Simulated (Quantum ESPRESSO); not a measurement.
# NaBi (P4/mmm) in Quantum ESPRESSO: further runs

The runs below take NaBi through band structure, with PBE.

All numbers are computed with Quantum ESPRESSO 7.5; they aren't measurements. Logs are shortened: lines on timing, memory, paths and dates and some standing lists are left out, and cuts for length are marked.

## (1) Starting point

The structure is tetragonal, space group P4/mmm (No. 123). Conventional cell: a = 3.405 Å, b = 3.405 Å, c = 4.867 Å, α = 90.00°, β = 90.00°, γ = 90.00°. Bi (site symmetry 4/mmm) is surrounded by 4 Bi at 3.41 Å and 8 Na at 3.42 Å. Around Na (site symmetry 4/mmm) lie 4 Na at 3.41 Å and 8 Bi at 3.42 Å.

The cell is a database's computed one.

## (2) Band structure, PBE

pw.in

```
&CONTROL
  calculation = 'scf'
  prefix = 'pwscf'
  outdir = './tmp'
  pseudo_dir = './pseudo'
  tprnfor = .true.
  tstress = .true.
  disk_io = 'low'
/
&SYSTEM
  ibrav = 0
  celldm(1) = 8
  nat = 2
  ntyp = 2
  ecutwfc = 88
  nbnd = 19
  occupations = 'smearing'
  smearing = 'fd'
  degauss = 0.00367493
/
&ELECTRONS
  conv_thr = 4d-10
  electron_maxstep = 120
  mixing_beta = 0.5
/
ATOMIC_SPECIES
Bi   208.9804 Bi.upf
Na    22.9898 Na.upf
CELL_PARAMETERS alat
  0.8043627800480   0.0000000000000   0.0000000000000
  0.0000000000000   0.8043627800480   0.0000000000000
  0.0000000000000   0.0000000000000   1.1496948752986
ATOMIC_POSITIONS crystal
Bi     0.0000000000    0.0000000000    0.0000000000
Na     0.5000000000    0.5000000000    0.5000000000
K_POINTS automatic
8 8 6 0 0 0
```

bands.in

```
&CONTROL
  calculation = 'bands'
  prefix = 'pwscf'
  outdir = './tmp'
  pseudo_dir = './pseudo'
  disk_io = 'low'
  verbosity = 'high'
/
&SYSTEM
  ibrav = 0
  celldm(1) = 8
  nat = 2
  ntyp = 2
  ecutwfc = 88
  nbnd = 19
  occupations = 'smearing'
  smearing = 'fd'
  degauss = 0.00367493
/
&ELECTRONS
  conv_thr = 1d-08
  electron_maxstep = 120
  mixing_beta = 0.5
  diago_full_acc = .true.
  startingwfc = 'random'
/
ATOMIC_SPECIES
Bi   208.9804 Bi.upf
Na    22.9898 Na.upf
CELL_PARAMETERS alat
  0.8043627800480   0.0000000000000   0.0000000000000
  0.0000000000000   0.8043627800480   0.0000000000000
  0.0000000000000   0.0000000000000   1.1496948752986
ATOMIC_POSITIONS crystal
Bi     0.0000000000    0.0000000000    0.0000000000
Na     0.5000000000    0.5000000000    0.5000000000
K_POINTS crystal
60
 0.0000000000  0.0000000000  0.0000000000 1
 0.0000000000  0.0833333333  0.0000000000 1
 0.0000000000  0.1666666667  0.0000000000 1
 0.0000000000  0.2500000000  0.0000000000 1
 0.0000000000  0.3333333333  0.0000000000 1
 0.0000000000  0.4166666667  0.0000000000 1
 0.0000000000  0.5000000000  0.0000000000 1
 0.0833333333  0.5000000000  0.0000000000 1
 0.1666666667  0.5000000000  0.0000000000 1
 0.2500000000  0.5000000000  0.0000000000 1
 0.3333333333  0.5000000000  0.0000000000 1
 0.4166666667  0.5000000000  0.0000000000 1
 0.5000000000  0.5000000000  0.0000000000 1
 0.4444444444  0.4444444444  0.0000000000 1
 0.3888888889  0.3888888889  0.0000000000 1
 0.3333333333  0.3333333333  0.0000000000 1
 0.2777777778  0.2777777778  0.0000000000 1
 0.2222222222  0.2222222222  0.0000000000 1
 0.1666666667  0.1666666667  0.0000000000 1
 0.1111111111  0.1111111111  0.0000000000 1
 0.0555555556  0.0555555556  0.0000000000 1
 0.0000000000  0.0000000000  0.0000000000 1
 0.0000000000  0.0000000000  0.1250000000 1
 0.0000000000  0.0000000000  0.2500000000 1
 0.0000000000  0.0000000000  0.3750000000 1
 0.0000000000  0.0000000000  0.5000000000 1
 0.0000000000  0.0833333333  0.5000000000 1
 0.0000000000  0.1666666667  0.5000000000 1
 0.0000000000  0.2500000000  0.5000000000 1
 0.0000000000  0.3333333333  0.5000000000 1
 0.0000000000  0.4166666667  0.5000000000 1
 0.0000000000  0.5000000000  0.5000000000 1
 0.0714285714  0.5000000000  0.5000000000 1
 0.1428571429  0.5000000000  0.5000000000 1
 0.2142857143  0.5000000000  0.5000000000 1
 0.2857142857  0.5000000000  0.5000000000 1
 0.3571428571  0.5000000000  0.5000000000 1
 0.4285714286  0.5000000000  0.5000000000 1
 0.5000000000  0.5000000000  0.5000000000 1
 0.4500000000  0.4500000000  0.5000000000 1
 0.4000000000  0.4000000000  0.5000000000 1
 0.3500000000  0.3500000000  0.5000000000 1
 0.3000000000  0.3000000000  0.5000000000 1
 0.2500000000  0.2500000000  0.5000000000 1
 0.2000000000  0.2000000000  0.5000000000 1
 0.1500000000  0.1500000000  0.5000000000 1
 0.1000000000  0.1000000000  0.5000000000 1
 0.0500000000  0.0500000000  0.5000000000 1
 0.0000000000  0.0000000000  0.5000000000 1
 0.0000000000  0.5000000000  0.0000000000 1
 0.0000000000  0.5000000000  0.1000000000 1
 0.0000000000  0.5000000000  0.2000000000 1
 0.0000000000  0.5000000000  0.3000000000 1
 0.0000000000  0.5000000000  0.4000000000 1
 0.0000000000  0.5000000000  0.5000000000 1
 0.5000000000  0.5000000000  0.0000000000 1
 0.5000000000  0.5000000000  0.1250000000 1
 0.5000000000  0.5000000000  0.2500000000 1
 0.5000000000  0.5000000000  0.3750000000 1
 0.5000000000  0.5000000000  0.5000000000 1
```

Potentials or basis: PseudoDojo 0.4.1 SR PBE standard.

Command:

```bash
OMP_NUM_THREADS=1 pw.x -in pw.in > pw.out
OMP_NUM_THREADS=1 pw.x -in bands.in > bands.out
```

pw.out:

```text
This program is part of the open-source Quantum ESPRESSO suite
     for quantum simulation of materials; please cite
         "P. Giannozzi et al., J. Phys.:Condens. Matter 21 395502 (2009);
         "P. Giannozzi et al., J. Phys.:Condens. Matter 29 465901 (2017);
         "P. Giannozzi et al., J. Chem. Phys. 152 154105 (2020);
     in publications or presentations arising from this work. More details at

     Message from routine setup:
     using ibrav=0 with symmetry is DISCOURAGED, use correct ibrav instead

     G-vector sticks info
     --------------------
     sticks:   dense  smooth     PW     G-vecs:    dense   smooth      PW
     Sum        1161    1161    341                42415    42415    6745

     Using Slab Decomposition

     bravais-lattice index     =            0
     lattice parameter (alat)  =       8.0000  a.u.
     unit-cell volume          =     380.8522 (a.u.)^3
     number of atoms/cell      =            2
     number of atomic types    =            2
     number of electrons       =        24.00
     number of Kohn-Sham states=           19
     kinetic-energy cutoff     =      88.0000  Ry
     charge density cutoff     =     352.0000  Ry
     scf convergence threshold =      4.0E-10
     mixing beta               =       0.5000
     number of iterations used =            8  plain     mixing
     Exchange-correlation= PBE
                           (   1   4   3   4   0   0   0)

     celldm(1)=   8.000000  celldm(2)=   0.000000  celldm(3)=   0.000000
     celldm(4)=   0.000000  celldm(5)=   0.000000  celldm(6)=   0.000000

     crystal axes: (cart. coord. in units of alat)
               a(1) = (   0.804363   0.000000   0.000000 )
               a(2) = (   0.000000   0.804363   0.000000 )
               a(3) = (   0.000000   0.000000   1.149695 )

     reciprocal axes: (cart. coord. in units 2 pi/alat)
               b(1) = (  1.243220  0.000000  0.000000 )
               b(2) = (  0.000000  1.243220  0.000000 )
               b(3) = (  0.000000  0.000000  0.869796 )

     PseudoPot. # 1 for Bi read from file:
     Bi.upf
     Pseudo is Norm-conserving + core correction, Zval = 15.0
     Generated using ONCVPSP code by D. R. Hamann
     Using radial grid of 1490 points,  6 beta functions with:
                l(1) =   0
                l(2) =   0
                l(3) =   1
                l(4) =   1
                l(5) =   2
                l(6) =   2

     PseudoPot. # 2 for Na read from file:
     Na.upf
     Pseudo is Norm-conserving, Zval =  9.0
     Generated using ONCVPSP code by D. R. Hamann
     Using radial grid of 1992 points,  4 beta functions with:
                l(1) =   0
                l(2) =   0
                l(3) =   1
                l(4) =   1

     atomic species   valence    mass     pseudopotential
     Bi               15.00   208.98040     Bi( 1.00)
     Na                9.00    22.98980     Na( 1.00)

     16 Sym. Ops., with inversion, found

   Cartesian axes

     site n.     atom                  positions (alat units)
         1        Bi     tau(   1) = (   0.0000000   0.0000000   0.0000000  )
         2        Na     tau(   2) = (   0.4021814   0.4021814   0.5748474  )

     number of k points=    60  Fermi-Dirac smearing, width (Ry)=  0.0037
                       cart. coord. in units 2pi/alat
        k(    1) = (   0.0000000   0.0000000   0.0000000), wk =   0.0052083
        k(    2) = (   0.0000000   0.0000000   0.1449660), wk =   0.0104167
        k(    3) = (   0.0000000   0.0000000   0.2899320), wk =   0.0104167
        k(    4) = (   0.0000000   0.0000000  -0.4348980), wk =   0.0052083
        k(    5) = (   0.0000000   0.1554025   0.0000000), wk =   0.0208333
        k(    6) = (   0.0000000   0.1554025   0.1449660), wk =   0.0416667
[... 52 lines left out ...]
        k(   59) = (  -0.6216101  -0.6216101   0.2899320), wk =   0.0104167
        k(   60) = (  -0.6216101  -0.6216101  -0.4348980), wk =   0.0052083

     Dense  grid:    42415 G-vectors     FFT dimensions: (  40,  40,  60)

     Initial potential from superposition of free atoms

     starting charge      23.9929, renormalised to      24.0000
     Starting wfcs are   14 randomized atomic wfcs +    5 random wfcs

     Self-consistent Calculation

     iteration #  1     ecut=    88.00 Ry     beta= 0.50
     Davidson diagonalization with overlap
     ethr =  1.00E-02,  avg # of iterations =  4.6

     Threshold (ethr) on eigenvalues was too large:
     Diagonalizing with lowered threshold

     Davidson diagonalization with overlap
     ethr =  3.47E-05,  avg # of iterations =  5.2

     total energy              =    -255.57681612 Ry
     estimated scf accuracy    <       0.00836178 Ry

     iteration #  2     ecut=    88.00 Ry     beta= 0.50
     Davidson diagonalization with overlap
     ethr =  3.48E-05,  avg # of iterations =  1.1
[... 29 lines left out ...]
     total energy              =    -255.57706452 Ry
     estimated scf accuracy    <          5.4E-09 Ry

     iteration #  7     ecut=    88.00 Ry     beta= 0.50
     Davidson diagonalization with overlap
     ethr =  2.26E-11,  avg # of iterations =  2.2

     End of self-consistent calculation

          k = 0.0000 0.0000 0.0000 (  5343 PWs)   bands (ev):

   -44.7530 -16.6798 -16.6741 -16.6741 -14.8785 -14.7021 -14.6798 -14.6452
   -14.6452  -4.1149   5.8183   8.2606  10.7876  10.7876  14.0452  14.5958
    19.2320  19.7642  20.4675

          k = 0.0000 0.0000 0.1450 (  5339 PWs)   bands (ev):

   -44.7530 -16.6805 -16.6742 -16.6742 -14.8784 -14.7012 -14.6798 -14.6451
   -14.6451  -4.0707   4.9601   9.5833  10.8293  10.8293  14.1469  14.7427
    18.4067  18.7490  19.0513
[... 97 lines left out ...]
          k = 0.0000-0.6216 0.2899 (  5314 PWs)   bands (ev):

   -44.7507 -16.7238 -16.6753 -16.6698 -14.7865 -14.7330 -14.7074 -14.6404
   -14.5968  -2.4633   3.7779   6.0581   9.5837  12.5559  14.1957  16.7526
    17.5543  17.6629  18.9829

          k = 0.0000-0.6216-0.4349 (  5280 PWs)   bands (ev):

   -44.7507 -16.7235 -16.6751 -16.6697 -14.7863 -14.7331 -14.7086 -14.6406
   -14.5962  -2.4345   3.8814   5.7412   9.1494  12.6211  16.2775  17.0915
    17.6214  18.9373  19.1201

          k = 0.1554 0.1554 0.0000 (  5341 PWs)   bands (ev):

   -44.7524 -16.6814 -16.6803 -16.6786 -14.8383 -14.6958 -14.6852 -14.6532
   -14.6529  -3.7829   6.1810   8.2316   9.1903   9.4377  16.2985  16.5311
    17.1110  17.6118  18.5055
[... 79 lines left out ...]
          k = 0.1554-0.6216 0.2899 (  5298 PWs)   bands (ev):

   -44.7504 -16.7230 -16.6770 -16.6745 -14.7582 -14.7426 -14.7061 -14.6491
   -14.5961  -2.3037   3.9577   6.2457   9.7722  10.7823  14.4178  15.4452
    16.8818  17.0955  19.2705

          k = 0.1554-0.6216-0.4349 (  5304 PWs)   bands (ev):

   -44.7504 -16.7227 -16.6769 -16.6745 -14.7580 -14.7426 -14.7072 -14.6492
   -14.5955  -2.2747   4.0579   5.9278   9.3426  10.8642  15.5761  15.8074
    17.5633  18.2506  18.2772

          k = 0.3108 0.3108 0.0000 (  5308 PWs)   bands (ev):

   -44.7507 -16.6976 -16.6955 -16.6751 -14.7387 -14.7366 -14.6727 -14.6721
   -14.6463  -2.8607   6.7423   7.1311   7.2027  10.0873  15.2204  15.2827
    15.6127  15.8722  17.2905
[... 55 lines left out ...]
          k = 0.3108-0.6216 0.2899 (  5310 PWs)   bands (ev):

   -44.7496 -16.7209 -16.6940 -16.6728 -14.7657 -14.7032 -14.6894 -14.6699
   -14.5945  -1.8566   4.4539   6.7745   8.2258  10.3171  13.1444  14.0569
    15.6752  16.4263  17.9728

          k = 0.3108-0.6216-0.4349 (  5300 PWs)   bands (ev):

   -44.7496 -16.7210 -16.6941 -16.6731 -14.7654 -14.7037 -14.6892 -14.6698
   -14.5938  -1.8268   4.5434   6.4560   8.2920   9.9044  13.2856  13.9189
    16.2678  17.6468  18.9639

          k = 0.4662 0.4662 0.0000 (  5320 PWs)   bands (ev):

   -44.7491 -16.7117 -16.7107 -16.6704 -14.7809 -14.6921 -14.6918 -14.6354
   -14.6098  -1.6745   5.6141   5.7508   8.5791  11.6817  11.8374  14.2828
    14.5734  14.8382  15.6302
[... 31 lines left out ...]
          k = 0.4662-0.6216 0.2899 (  5304 PWs)   bands (ev):

   -44.7488 -16.7189 -16.7111 -16.6711 -14.7886 -14.7003 -14.6906 -14.6204
   -14.5928  -1.2729   5.0917   6.2274   7.5112  11.0791  11.4615  12.5107
    14.8753  16.2452  18.3007

          k = 0.4662-0.6216-0.4349 (  5316 PWs)   bands (ev):

   -44.7488 -16.7192 -16.7114 -16.6717 -14.7880 -14.7002 -14.6903 -14.6202
   -14.5921  -1.2423   5.1635   6.2916   7.1840  10.7494  11.5683  12.1599
    14.4701  18.3317  19.7331

          k =-0.6216-0.6216 0.0000 (  5292 PWs)   bands (ev):

   -44.7485 -16.7169 -16.7169 -16.6681 -14.8002 -14.7002 -14.7002 -14.5953
   -14.5915  -1.0508   5.2700   5.2700   9.3521  10.2459  13.4820  14.2144
    14.2145  14.4958  14.4958

          k =-0.6216-0.6216 0.1450 (  5276 PWs)   bands (ev):

   -44.7485 -16.7173 -16.7173 -16.6689 -14.7995 -14.6998 -14.6998 -14.5943
   -14.5915  -1.0217   5.3217   5.3217   8.7612  10.3696  12.7817  12.7817
    14.5850  14.9875  16.3413

          k =-0.6216-0.6216 0.2899 (  5284 PWs)   bands (ev):

   -44.7485 -16.7181 -16.7181 -16.6704 -14.7981 -14.6991 -14.6991 -14.5924
   -14.5915  -0.9617   5.4320   5.4320   7.9422  10.6737  11.7440  11.7440
    13.9884  16.8923  18.6119

          k =-0.6216-0.6216-0.4349 (  5280 PWs)   bands (ev):

   -44.7485 -16.7185 -16.7185 -16.6711 -14.7974 -14.6987 -14.6987 -14.5915
   -14.5914  -0.9307   5.4912   5.4912   7.6189  10.8746  11.3724  11.3724
    13.5229  18.7606  20.3520

     the Fermi energy is     7.7518 ev

!    total energy              =    -255.57706452 Ry
     estimated scf accuracy    <          2.9E-10 Ry
     smearing contrib. (-TS)   =      -0.00052107 Ry
     internal energy E=F+TS    =    -255.57654345 Ry

     The total energy is F=E-TS. E is the sum of the following terms:
     one-electron contribution =    -118.46559890 Ry
     hartree contribution      =      68.98466987 Ry
     xc contribution           =     -57.10689827 Ry
     ewald contribution        =    -148.98871615 Ry

     convergence has been achieved in   7 iterations

     Forces acting on atoms (cartesian axes, Ry/au):

     atom    1 type  1   force =     0.00000000    0.00000000    0.00000000
     atom    2 type  2   force =     0.00000000    0.00000000    0.00000000

     Total force =     0.000000     Total SCF correction =     0.000000

     Computing stress (Cartesian axis) and pressure

          total   stress  (Ry/bohr**3)                   (kbar)     P=        8.74
   0.00006842   0.00000000   0.00000000           10.07        0.00        0.00
   0.00000000   0.00006842   0.00000000            0.00       10.07        0.00
   0.00000000   0.00000000   0.00004143            0.00        0.00        6.09

=------------------------------------------------------------------------------=
   JOB DONE.
=------------------------------------------------------------------------------=
```

Wall time 2.1 min (1 thread of Arm Neoverse V1, shared host); peak memory 0.16 GiB.

What came out:

- Free energy: -3477.3031 eV
- Pressure: 0.9 GPa
- Band gap on the k mesh: none (metal or under the smearing width)

Stress tensor (GPa, compression positive):
```
1.01 0.00 0.00
0.00 1.01 0.00
0.00 0.00 0.61
```

Levels at the corners of the path, in eV from the Fermi level:
| point | band 8 | band 9 | band 10 | band 11 | band 12 | band 13 | band 14 | band 15 | band 16 | band 17 |
| --- | --- | --- | --- | --- | --- | --- | --- | --- | --- | --- |
| Γ | -22.40 | -22.40 | -11.87 | -1.93 | 0.51 | 3.04 | 3.04 | 6.29 | 6.84 | 11.48 |
| X | -22.39 | -22.35 | -10.30 | -4.24 | -0.24 | 3.09 | 4.62 | 4.64 | 4.73 | 9.42 |
| M | -22.35 | -22.34 | -8.80 | -2.48 | -2.48 | 1.60 | 2.49 | 5.73 | 6.46 | 6.46 |
| Γ | -22.40 | -22.40 | -11.87 | -1.93 | 0.51 | 3.04 | 3.04 | 6.29 | 6.84 | 11.48 |
| Z | -22.40 | -22.40 | -11.68 | -4.14 | 3.21 | 3.21 | 6.22 | 6.53 | 7.99 | 8.42 |
| R | -22.39 | -22.35 | -10.19 | -3.87 | -2.01 | 1.40 | 4.87 | 8.53 | 9.34 | 9.87 |
| A | -22.34 | -22.34 | -8.68 | -2.26 | -2.26 | -0.13 | 3.12 | 3.62 | 3.62 | 5.77 |
| Z | -22.40 | -22.40 | -11.68 | -4.14 | 3.21 | 3.21 | 6.22 | 6.53 | 7.99 | 8.42 |
| X | -22.39 | -22.35 | -10.30 | -4.24 | -0.24 | 3.09 | 4.62 | 4.64 | 4.73 | 9.42 |
| R | -22.39 | -22.35 | -10.19 | -3.87 | -2.01 | 1.40 | 4.87 | 8.53 | 9.34 | 9.87 |
| M | -22.35 | -22.34 | -8.80 | -2.48 | -2.48 | 1.60 | 2.49 | 5.73 | 6.46 | 6.46 |
| A | -22.34 | -22.34 | -8.68 | -2.26 | -2.26 | -0.13 | 3.12 | 3.62 | 3.62 | 5.77 |

Caveat: spin-orbit coupling is left out, which moves the levels of the heavy elements.

## (3) Band structure, PBE, spin-orbit coupling, no magnetisation

Edit pw.in of step 2 so:

```diff
@@ -15,3 +15,3 @@
   ecutwfc = 88
-  nbnd = 19
+  nbnd = 38
   occupations = 'smearing'
@@ -19,2 +19,4 @@
   degauss = 0.00367493
+  noncolin = .true.
+  lspinorb = .true.
 /
```

Edit bands.in of step 2 so:

```diff
@@ -14,3 +14,3 @@
   ecutwfc = 88
-  nbnd = 19
+  nbnd = 38
   occupations = 'smearing'
@@ -18,2 +18,4 @@
   degauss = 0.00367493
+  noncolin = .true.
+  lspinorb = .true.
 /
```

Potentials or basis: PseudoDojo 0.4 FR PBE standard.

Command:

```bash
OMP_NUM_THREADS=1 pw.x -in pw.in > pw.out
OMP_NUM_THREADS=1 pw.x -in bands.in > bands.out
```

Run time: 11 min. Hardware: 1 thread of Arm Neoverse V1, shared host; peak memory 0.51 GiB.

Results (log left out):

```
Free energy            : -3473.1198 eV
Pressure               : 1.4 GPa
Band gap on the k mesh : none (metal or under the smearing width)
```

Stress tensor (GPa, compression positive):
```
1.95 0.00 0.00
0.00 1.95 0.00
0.00 0.00 0.40
```

Levels at the corners of the path, in eV from the Fermi level:
| point | band 20 | band 21 | band 22 | band 23 | band 24 | band 25 | band 26 | band 27 | band 28 | band 29 |
| --- | --- | --- | --- | --- | --- | --- | --- | --- | --- | --- |
| Γ | -11.88 | -2.37 | -2.37 | 0.30 | 0.30 | 2.00 | 2.00 | 3.66 | 3.66 | 6.18 |
| X | -10.29 | -4.57 | -4.57 | -0.56 | -0.56 | 2.88 | 2.88 | 4.11 | 4.11 | 4.47 |
| M | -8.77 | -3.47 | -3.47 | -2.11 | -2.11 | 1.50 | 1.50 | 2.34 | 2.34 | 5.53 |
| Γ | -11.88 | -2.37 | -2.37 | 0.30 | 0.30 | 2.00 | 2.00 | 3.66 | 3.66 | 6.18 |
| Z | -11.69 | -4.45 | -4.45 | 1.82 | 1.82 | 3.89 | 3.89 | 6.12 | 6.12 | 6.45 |
| R | -10.17 | -4.26 | -4.26 | -2.18 | -2.18 | 1.18 | 1.18 | 4.42 | 4.42 | 8.36 |
| A | -8.65 | -3.36 | -3.36 | -1.84 | -1.84 | -0.15 | -0.15 | 2.98 | 2.98 | 3.39 |
| Z | -11.69 | -4.45 | -4.45 | 1.82 | 1.82 | 3.89 | 3.89 | 6.12 | 6.12 | 6.45 |
| X | -10.29 | -4.57 | -4.57 | -0.56 | -0.56 | 2.88 | 2.88 | 4.11 | 4.11 | 4.47 |
| R | -10.17 | -4.26 | -4.26 | -2.18 | -2.18 | 1.18 | 1.18 | 4.42 | 4.42 | 8.36 |
| M | -8.77 | -3.47 | -3.47 | -2.11 | -2.11 | 1.50 | 1.50 | 2.34 | 2.34 | 5.53 |
| A | -8.65 | -3.36 | -3.36 | -1.84 | -1.84 | -0.15 | -0.15 | 2.98 | 2.98 | 3.39 |

Caveat: some levels on the path didn't converge.
